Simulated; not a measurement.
Input and command of a plane-wave DFT calculation:

```yaml
crystal:
  lattice:
    - [0.0, 0.0, -6.9461924]
    - [0.0, -6.9461924, 0.0]
    - [-6.9461924, 0.0, 0.0]
  atoms:
    - { symbol: Mg, position: [0.25, 0.25, 0.25] }
    - { symbol: Mg, position: [0.75, 0.25, 0.25] }
    - { symbol: Mg, position: [0.25, 0.75, 0.25] }
    - { symbol: Mg, position: [0.75, 0.75, 0.25] }
    - { symbol: Mg, position: [0.25, 0.25, 0.75] }
    - { symbol: Mg, position: [0.75, 0.25, 0.75] }
    - { symbol: Mg, position: [0.25, 0.75, 0.75] }
    - { symbol: Mg, position: [0.75, 0.75, 0.75] }
    - { symbol: Cd, position: [0.5, 0.5, 0.5] }
    - { symbol: Cd, position: [0.0, 0.5, 0.5] }
    - { symbol: Cd, position: [0.5, 0.0, 0.5] }
    - { symbol: Cd, position: [0.0, 0.0, 0.5] }
    - { symbol: Cd, position: [0.5, 0.5, 0.0] }
    - { symbol: Cd, position: [0.0, 0.5, 0.0] }
    - { symbol: Cd, position: [0.5, 0.0, 0.0] }
    - { symbol: Cd, position: [0.0, 0.0, 0.0] }
basis:
  ecutwfc: 420
kpoints:
  mp_grid: { grid: [2, 2, 2], shift: [0.5, 0.5, 0.5] }
hamiltonian:
  xc: pbesol
scf:
  occupations: { method: fermi_dirac, width: 0.2241 }
output:
  forces: true
  stress: true
  eigenvalues: true
```

```bash
dft run input.yaml --threads 4 --pin off --max-ram 5120MiB --backend cpu --events-out ev --progress --plain --runs-dir out
```

Processor: Arm Neoverse V2, 4 threads, on a host shared with other jobs.

How long does it run, and how much memory does it take?

About 1.1 s on 4 threads of Arm Neoverse V2, on a shared host, peak memory 0.52 GiB. It solves 151 bands at 1 k points (the mesh reduced by the symmetry that the task leaves, which can be less than the crystal's) with about 6619 plane waves, in 6 SCF iterations.
